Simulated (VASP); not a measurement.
# GaSb (F-43m) in VASP: a series of runs

Runs on GaSb. Level: PBE. Tasks: relaxation of cell and atoms, single point.

Everything below comes from runs of VASP 6.6.1. Logs are shortened: lines on timing, memory, paths and dates and some standing lists are left out, and cuts for length are marked.

**The experiment to reproduce.**

A printed reference work, data compilation reports, for a bulk crystal of GaSb at 4.2 K: band gap 0.811 eV (direct).

The results are compared with them further down.

**1. The cell of the first run**

It takes space group F-43m (No. 216, cubic). Conventional cell: a = 6.118 Å, b = 6.118 Å, c = 6.118 Å, α = 90.00°, β = 90.00°, γ = 90.00°. Ga (site symmetry -43m) has 4 Sb at 2.65 Å within 3.5 Å. Sb (site symmetry -43m) has 4 Ga at 2.65 Å within 3.5 Å.

**2. Relaxation of cell and atoms, PBE**

Contents of INCAR:

```
SYSTEM = GaSb
ALGO = Normal ; EDIFF = 1E-6
EDIFFG = -0.01 ; ENCUT = 600
GGA = PE ; IBRION = 2
ISIF = 3 ; ISMEAR = 0
LASPH = .TRUE. ; LCHARG = .FALSE.
LREAL = .FALSE. ; LWAVE = .FALSE.
NELM = 60 ; NSW = 100
PREC = Accurate ; SIGMA = 0.1
```

Contents of KPOINTS:

```
k-points
0
G
  16 16 16
  0 0 0
```

Contents of POSCAR:

```
GaSb
1.0
    0.0000000000      3.0590000200      3.0590000200
    3.0590000200      0.0000000000      3.0590000200
    3.0590000200      3.0590000200      0.0000000000
Ga Sb
1 1
Direct
    0.0000000000      0.0000000000      0.0000000000
    0.2500000000      0.2500000000      0.2500000000
```

Potentials or basis: VASP PAW PBE potentials, release 64 (Ga_d, Sb).

The run is started by

```console
> cat potpaw_PBE.64/Ga_d/POTCAR potpaw_PBE.64/Sb/POTCAR > POTCAR
> mpirun -np 1 vasp_std > vasp.out
```

OUTCAR:

```text
SYSTEM = GaSb
   EDIFF = 1E-6
   EDIFFG = -0.01
   ENCUT = 600
   GGA = PE
   IBRION = 2
   ISIF = 3
   ISMEAR = 0
   LASPH = .TRUE.
   LREAL = .FALSE.
   NELM = 60
   NSW = 100
   PREC = Accurate

 ion  position               nearest neighbor table
   1  0.000  0.000  0.000-   2 2.65   2 2.65   2 2.65   2 2.65
   2  0.250  0.250  0.250-   1 2.65   1 2.65   1 2.65   1 2.65

  LATTYP: Found a face centered cubic cell.
 ALAT       =     6.1180000400

  Lattice vectors:

 A1 = (   0.0000000000,   3.0590000200,   3.0590000200)
 A2 = (   3.0590000200,   0.0000000000,   3.0590000200)
 A3 = (   3.0590000200,   3.0590000200,   0.0000000000)

Analysis of symmetry for initial positions (statically):
=====================================================================
 Subroutine PRICEL returns:
 Original cell was already a primitive cell.

 Routine SETGRP: Setting up the symmetry group for a
 face centered cubic supercell.

 Subroutine GETGRP returns: Found 24 space group operations
 (whereof 24 operations were pure point group operations)
 out of a pool of 48 trial point group operations.

The static configuration has the point symmetry T_d .

Analysis of symmetry for dynamics (positions and initial velocities):
=====================================================================
 Subroutine PRICEL returns:
 Original cell was already a primitive cell.

 Routine SETGRP: Setting up the symmetry group for a
 face centered cubic supercell.

 Subroutine GETGRP returns: Found 24 space group operations
 (whereof 24 operations were pure point group operations)
 out of a pool of 48 trial point group operations.

The dynamic configuration has the point symmetry T_d .

 Subroutine INISYM returns: Found 24 space group operations
 (whereof 24 operations are pure point group operations),
 and found     1 'primitive' translations

----------------------------------------------------------------------------------------

                                     Primitive cell

  volume of cell :      57.2491

  direct lattice vectors                    reciprocal lattice vectors
     0.000000000  3.059000020  3.059000020    -0.163452107  0.163452107  0.163452107
     3.059000020  0.000000000  3.059000020     0.163452107 -0.163452107  0.163452107
     3.059000020  3.059000020  0.000000000     0.163452107  0.163452107 -0.163452107

  length of vectors
     4.326079316  4.326079316  4.326079316     0.283107355  0.283107355  0.283107355

  position of ions in fractional coordinates (direct lattice)
     0.000000000  0.000000000  0.000000000
     0.250000000  0.250000000  0.250000000

  ion indices of the primitive-cell ions
   primitive index   ion index
                 1           1
                 2           2

----------------------------------------------------------------------------------------

 KPOINTS: k-points

Automatic generation of k-mesh.
 Grid dimensions read from file:
 generate k-points for:   16   16   16

 Generating k-lattice:

  Cartesian coordinates                     Fractional coordinates (reciprocal lattice)
    -0.010215757  0.010215757  0.010215757     0.062500000  0.000000000  0.000000000
     0.010215757 -0.010215757  0.010215757     0.000000000  0.062500000  0.000000000
     0.010215757  0.010215757 -0.010215757     0.000000000  0.000000000  0.062500000

  Length of vectors
     0.017694210  0.017694210  0.017694210

  Shift w.r.t. Gamma in fractional coordinates (k-lattice)
     0.000000000  0.000000000  0.000000000

 Subroutine IBZKPT returns following result:
 ===========================================

 Found    145 irreducible k-points:

 Following reciprocal coordinates:
            Coordinates               Weight
  0.000000  0.000000  0.000000      1.000000
  0.062500  0.000000  0.000000      8.000000
  0.125000  0.000000  0.000000      8.000000
  0.187500  0.000000  0.000000      8.000000
  0.250000  0.000000  0.000000      8.000000
  0.312500  0.000000  0.000000      8.000000
[... 16 lines left out ...]
 -0.125000  0.062500  0.000000     24.000000
 -0.062500  0.062500  0.000000     12.000000
 [... further k-points ...]
   k-points           NKPTS =    145   k-points in BZ     NKDIM =    145   number of bands    NBANDS=     13
   number of dos      NEDOS =    301   number of ions     NIONS =      2
   total plane-waves  NPLWV =  46656
   dimension x,y,z NGX =    36 NGY =   36 NGZ =   36
   dimension x,y,z NGXF=    72 NGYF=   72 NGZF=   72
   ions per type =               1   1
   NGX,Y,Z   is equivalent  to a cutoff of  13.83, 13.83, 13.83 a.u.
   NGXF,Y,Z  is equivalent  to a cutoff of  27.67, 27.67, 27.67 a.u.
 SYSTEM =  GaSb
   PREC   = accura    normal or accurate (medium, high low for compatibility)
   ISTART =      0    job   : 0-new  1-cont  2-samecut
   ICHARG =      2    charge: 1-file 2-atom 10-const
   ISPIN  =      1    spin polarized calculation?
   LNONCOLLINEAR =      F non collinear calculations
   LSORBIT =      F    spin-orbit coupling
   LASPH  =      T    aspherical Exc in radial PAW
   ENCUT  =  600.0 eV  44.10 Ry    6.64 a.u.   8.64  8.64  8.64*2*pi/ulx,y,z
   NELM   =     60;   NELMIN=  2; NELMDL= -5     # of ELM steps
   EDIFF  = 0.1E-05   stopping-criterion for ELM
   LREAL  =      F    real-space projection
   EDIFFG = -.1E-01   stopping-criterion for IOM
   NSW    =    100    number of steps for IOM
   IBRION =      2    ionic relax: 0-MD 1-quasi-New 2-CG
   NFREE  =      1    steps in history (QN), initial steepest desc. (CG)
   ISIF   =      3    stress and relaxation
   ISYM   =      2    0-nonsym 1-usesym 2-fastsym
   POTIM  = 0.5000    time-step for ionic-motion
   TEBEG  =    0.0;   TEEND  =   0.0 temperature during run
   PSTRESS=    0.0 pullay stress
   NELECT =      18.0000    total number of electrons
   NUPDOWN=      -1.0000    fix difference up-down
   EMIN   =  10.00;   EMAX   =-10.00  energy-range for DOS
   EFERMI =   0.00;   METHOD = LEGACY
   ISMEAR =     0;   SIGMA  =   0.10  broadening in eV -4-tet -1-fermi 0-gaus
   EFERMI_NEDOS =   21; number of points for ismear=-14 and -15
   IALGO  =     38    algorithm
   IMIX   =      4    mixing-type and parameters
     AMIX     =   0.40;   BMIX     =  1.00
     AMIX_MAG =   1.60;   BMIX_MAG =  1.00
  volume/ion in A,a.u.               =      28.62       193.17
  Fermi-wavevector in a.u.,A,eV,Ry     =   1.113208  2.103657 16.860765  1.239231
  Thomas-Fermi vector in A             =   2.249790
   LORBIT       =      0    0 simple, 1 ext, 2 COOP (PROOUT), +10 PAW based schemes
   GGA     = PE    functional components
   LHFCALC =     F    Hartree Fock is set to
   AEXX    =    0.0000 exact exchange contribution
   IVDW    =     0    specifies the selected vdW correction
   LEPSILON=     F    determine dielectric tensor
   LRPA    =     F    only Hartree local field effects (RPA)
 conjugate gradient relaxation of ions
 non-spin polarized calculation
 Gauss-broadening in eV      SIGMA  =   0.10
  energy-cutoff  :      600.00
  volume of cell :       57.25
 maximum number of plane-waves:      1928
   NGX = 17   NGY = 17   NGZ = 17

--------------------------------------- Ionic step        1  -------------------------------------------

 number of electron      18.0000006 magnetization

 Free energy of the ion-electron system (eV)
  ---------------------------------------------------
  ext. energy  EPLUGINS =         0.00000000
  ---------------------------------------------------
  free energy    TOTEN  =        -7.35328011 eV

  energy without entropy =       -7.35321374  energy(sigma->0) =       -7.35324693

 E-fermi :   4.9528     XC(G=0):  -9.0899

 val. band max:        4.9053400501   @ k =   0.0000   0.0000   0.0000
 cond. band min:       5.2725128572   @ k =   0.5000   0.0000   0.0000
 fundamental gap:      0.3671728071
 Fermi energy:         4.9528137464

 k-point     1 :       0.0000    0.0000    0.0000
  band No.  band energies     occupation
      1     -10.1639      2.00000
      2     -10.1639      2.00000
      3     -10.1639      2.00000
      4     -10.1142      2.00000
      5     -10.1142      2.00000
      6      -6.6076      2.00000
      7       4.8686      1.76612
      8       4.8686      1.76611
      9       4.8686      1.76611
     10       4.9053      1.49802
     11       7.6457      0.00000
     12       7.6457      0.00000
     13       7.6457      0.00000

 k-point     2 :       0.0625    0.0000    0.0000
  band No.  band energies     occupation
      1     -10.1650      2.00000
      2     -10.1635      2.00000
      3     -10.1635      2.00000
      4     -10.1143      2.00000
      5     -10.1143      2.00000
      6      -6.5674      2.00000
      7       3.9093      2.00000
      8       4.7967      1.97279
      9       4.7967      1.97279
     10       5.6211      0.00000
     11       7.7444      0.00000
     12       7.7444      0.00000
     13       7.7808      0.00000
[... 401 lines left out ...]
 VOLUME and BASIS-vectors are now :
 -----------------------------------------------------------------------------
  energy-cutoff  :      600.00
  volume of cell :       60.86
      direct lattice vectors                 reciprocal lattice vectors
     0.000000000  3.121940211  3.121940211    -0.160156815  0.160156815  0.160156815
     3.121940211  0.000000000  3.121940211     0.160156815 -0.160156815  0.160156815
     3.121940211  3.121940211  0.000000000     0.160156815  0.160156815 -0.160156815

 POSITION                                       TOTAL-FORCE (eV/Angst)
 -----------------------------------------------------------------------------------
      6.24388      6.24388      6.24388         0.000000      0.000000      0.000000
      1.56097      1.56097      1.56097         0.000000     -0.000000     -0.000000
 -----------------------------------------------------------------------------------
    total drift:                                0.000001      0.000001      0.000001

  FREE ENERGIE OF THE ION-ELECTRON SYSTEM (eV)
  ---------------------------------------------------
  free  energy   TOTEN  =        -7.3717886353 eV

  energy  without entropy=       -7.3717142352  energy(sigma->0) =       -7.37175144

--------------------------------------- Ionic step        3  -------------------------------------------

 number of electron      17.9999991 magnetization

 Free energy of the ion-electron system (eV)
  ---------------------------------------------------
  ext. energy  EPLUGINS =         0.00000000
  ---------------------------------------------------
  free energy    TOTEN  =        -7.37325501 eV

  energy without entropy =       -7.37318240  energy(sigma->0) =       -7.37321870

 E-fermi :   4.4695     XC(G=0):  -8.8816

 val. band max:        4.3915306098   @ k =   0.0000   0.0000   0.0000
 cond. band min:       4.6998442142   @ k =   0.5000   0.0000   0.0000
 fundamental gap:      0.3083136045
 Fermi energy:         4.4694669954

 k-point     1 :       0.0000    0.0000    0.0000
  band No.  band energies     occupation
      1     -10.5542      2.00000
      2     -10.5542      2.00000
      3     -10.5542      2.00000
      4     -10.5115      2.00000
      5     -10.5115      2.00000
      6      -6.7618      2.00000
      7       4.0938      2.00000
      8       4.3915      1.72963
      9       4.3915      1.72962
     10       4.3915      1.72962
     11       7.1800      0.00000
     12       7.1800      0.00000
     13       7.1800      0.00000

 k-point     2 :       0.0625    0.0000    0.0000
  band No.  band energies     occupation
      1     -10.5551      2.00000
      2     -10.5538      2.00000
      3     -10.5538      2.00000
      4     -10.5115      2.00000
      5     -10.5115      2.00000
      6      -6.7238      2.00000
      7       3.3145      2.00000
      8       4.3257      1.95795
      9       4.3257      1.95795
     10       4.9551      0.00000
     11       7.2717      0.00000
     12       7.2717      0.00000
     13       7.2939      0.00000
[... 365 lines left out ...]
 VOLUME and BASIS-vectors are now :
 -----------------------------------------------------------------------------
  energy-cutoff  :      600.00
  volume of cell :       60.06
      direct lattice vectors                 reciprocal lattice vectors
     0.000000000  3.108258588  3.108258588    -0.160861777  0.160861777  0.160861777
     3.108258588  0.000000000  3.108258588     0.160861777 -0.160861777  0.160861777
     3.108258588  3.108258588  0.000000000     0.160861777  0.160861777 -0.160861777

 POSITION                                       TOTAL-FORCE (eV/Angst)
 -----------------------------------------------------------------------------------
      0.00000      0.00000      0.00000         0.000000     -0.000000      0.000000
      1.55413      1.55413      1.55413        -0.000000      0.000000     -0.000000
 -----------------------------------------------------------------------------------
    total drift:                                0.000001      0.000001      0.000001

  FREE ENERGIE OF THE ION-ELECTRON SYSTEM (eV)
  ---------------------------------------------------
  free  energy   TOTEN  =        -7.3732550053 eV

  energy  without entropy=       -7.3731824047  energy(sigma->0) =       -7.37321870

 reached required accuracy - stopping structural energy minimisation
```

Run time: 5.4 min. Hardware: 1 thread of Intel Xeon 6975P-C (Granite Rapids), shared host; peak memory 0.31 GiB.

Results:

```yaml
Free_energy: -7.3733 eV
Relaxed_volume: 30.03 Å³/atom
Relaxed_cell: a = 4.396 Å, b = 4.396 Å, c = 4.396 Å, α = 60.00°, β = 60.00°, γ = 60.00°
Space_group_after_relaxing_to_0.1_Å: F-43m (No. 216)
Energy_gained_by_relaxing: 10.0 meV/atom
Ionic_steps: 3
Pressure_after_relaxing: 0.0 GPa
Band_gap_on_the_k_mesh: zero (filled and empty bands touch)
```

Step by step:
```
step  energy change (eV)  largest force (eV/Å)  pressure (GPa)  volume (Å³)
   1              0.0000                0.0000            2.39        57.25
   2             -0.0185                0.0000           -0.54        60.86
   3             -0.0200                0.0000           -0.02        60.06
```

Final structure:
```yaml
crystal:
  lattice:
    - [0.00000, 3.10826, 3.10826]
    - [3.10826, 0.00000, 3.10826]
    - [3.10826, 3.10826, 0.00000]
  atoms:
    - { symbol: Ga, position: [0.00000, 0.00000, 0.00000] }
    - { symbol: Sb, position: [0.25000, 0.25000, 0.25000] }
```

Caveat: semilocal functionals underestimate gaps, and a narrow one can read as zero; spin-orbit coupling is left out, which moves the levels of the heavy elements. Zero-point motion and thermal expansion aren't in these numbers.

**3. Single point, PBE**

Contents of INCAR:

```
SYSTEM = GaSb
PREC = Accurate
ENCUT = 520
EDIFF = 1E-7
ISMEAR = 0
SIGMA = 0.2
LREAL = .FALSE.
LASPH = .TRUE.
NELM = 100
ALGO = Normal
ISIF = 2
LWAVE = .FALSE.
LCHARG = .TRUE.
GGA = PE
LELF = .TRUE.
LVHAR = .TRUE.
NBANDS = 46
```

Contents of KPOINTS:

```
regular mesh
0
G
  6 4 4
  0 0 0
```

Contents of POSCAR:

```
GaSb
1.0
    0.0000000000      3.1068719571      3.1068719571
    6.2137439141      3.1068719571     -3.1068719571
   -6.2137439141      3.1068719571     -3.1068719571
Ga Sb
4 4
Direct
    0.0000000000      0.0000000000      1.0000000000
    0.5000000000      0.5000000000      0.0000000000
    0.5000000000      0.0000000000      0.5000000000
    1.0000000000      0.5000000000      0.5000000000
    0.5000000000      0.1250000000      0.8750000000
    1.0000000000      0.6250000000      0.8750000000
    1.0000000000      0.1250000000      0.3750000000
    0.5000000000      0.6250000000      0.3750000000
```

Potentials or basis: VASP PAW PBE potentials, release 64 (Ga_d, Sb).

The run is started by

```console
> cat potpaw_PBE.64/Ga_d/POTCAR potpaw_PBE.64/Sb/POTCAR > POTCAR
> mpirun -np 1 vasp_std > vasp.out
```

It took 8.3 min on 1 thread of Intel Xeon 6975P-C (Granite Rapids), shared host; peak memory 0.48 GiB.

It converged, with:

| Property | Result |
| --- | --- |
| Free energy | -29.4636 eV |
| Pressure | 0.1 GPa |
| Band gap on the k mesh | zero (filled and empty bands touch) |

Levels at points of the mesh, in eV from the Fermi level:
| k point | band 34 | band 35 | band 36 | band 37 | band 38 | band 39 |
| --- | --- | --- | --- | --- | --- | --- |
| (0.00, 0.00, 0.00) | -0.36 | -0.07 | -0.07 | -0.07 | 0.24 | 0.24 |
| (0.50, 0.00, 0.00) | -3.00 | -1.22 | -1.22 | 1.84 | 1.84 | 3.44 |
| (0.00, 0.50, 0.00) | -0.73 | -0.73 | -0.73 | 0.62 | 0.62 | 1.53 |
| (0.50, 0.50, 0.00) | -1.94 | -1.94 | -1.94 | 1.53 | 1.53 | 1.53 |
| (0.00, 0.50, 0.50) | -1.63 | -1.22 | -1.22 | 1.22 | 1.22 | 1.84 |
| (0.50, 0.50, 0.50) | -1.16 | -1.15 | -1.15 | 0.24 | 0.24 | 0.88 |

Caveat: semilocal functionals underestimate gaps, and a narrow one can read as zero; spin-orbit coupling is left out, which moves the levels of the heavy elements.

**4. Against experiment**

Step 3. A measured gap of GaSb is 0.811 eV (direct; 4.2 K; a printed reference work, data compilation); the calculated 0.00 eV misses it by -0.81 eV. Spin-orbit coupling on Ga, Sb is left out. The value is that of PBE on a finite k mesh, which can miss the band edges, without temperature or zero-point motion. Semilocal functionals fall short of measured gaps as a rule.

The gap in the log of VASP goes by the Fermi energy; the results here count the filled bands.